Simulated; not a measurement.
**TaC: a single-point run**

The task is a single-point run on TaC. The structure is shown as the input types it.

The COD entry's cell or inner coordinates are ideal or old and differ from later refinements, so a difference from it is no clean test against experiment.

Computed with an electronic-structure code (DFT, r2SCAN, all-electron LAPW, scalar-relativistic; levels and slopes on a fine mesh, independent-particle optical spectra, unless a step's input says otherwise).

## 1. Starting point

Symmetry: Fm-3m, No. 225, cubic system. Conventional cell: a = 8.433 Å, b = 8.433 Å, c = 8.433 Å, α = 90.00°, β = 90.00°, γ = 90.00°. Ta (site symmetry m-3m) is surrounded by 6 C at 4.22 Å. Around C (site symmetry m-3m) lie 6 Ta at 4.22 Å.

Structure file:

```xyz
2
Lattice="0.0000 4.2163 4.2163 4.2163 0.0000 4.2163 4.2163 4.2163 0.0000" Properties=species:S:1:pos:R:3 pbc="T T T"
Ta    0.0000    0.0000    0.0000
C     4.2163    4.2163    4.2163
```

## 2. Running it

input.yaml reads:

```yaml
crystal:
  lattice:
    - [0.0, 4.21630925, 4.21630925]
    - [4.21630925, 0.0, 4.21630925]
    - [4.21630925, 4.21630925, 0.0]
  atoms:
    - { symbol: Ta, position: [0.0, 0.0, 0.0] }
    - { symbol: C, position: [0.5, 0.5, 0.5] }
kpoints:
  mp_grid: { grid: [16, 16, 16] }
scf:
  occupations: { method: fermi_dirac, width: 0.1 }
  max_iter: 100
hamiltonian:
  xc: r2scan
  pseudopotentials: { kind: all_electron, lapw: { basis_error: 0.001 } }
output:
  forces: true
  stress: true
  eigenvalues: true
  eigenstates:
    nscf_kmesh: { grid: [20, 20, 20] }
    de_dk: true
    e_range: [-14, 14]
  optics:
    e_range: [0, 20]
    de: 0.2
    sigma: 0.15
    bands: { spectra_wanted_up_to: 20 }
    nscf_kmesh: { grid: [20, 20, 20] }
    drude_damping: 0.1
checkpoint:
  write: ck
  write_wavefunctions: false
```

The run is started by

```sh
> dft run input.yaml --threads 1 --pin off --max-ram 3072MiB --backend cpu --events-out ev --progress --plain --runs-dir out
```

**Question.** How will this run end, and is anything wrong with its input?

The run converged and reported no error, with warnings (optics on partly filled bands). That alone doesn't make the input a sound one.

Lengths in bohr were typed where ångström are read, so every distance is 1.89 times too long and the bonds are broken. The shortest distance in the input is 4.22 Å, between atoms 1 (Ta) and 2 (C).

The cure: divide the lengths by 1.8897.

Of two timed runs behind this (inputs of 2 atoms), the shorter needed 1.7 min of wall time and the longer 3.1 min, on one thread of Intel Xeon 6975P-C (Granite Rapids). Of these: r2SCAN band structure, 1.7 min. The hosts were shared, so the times are rough. The program was a development build.
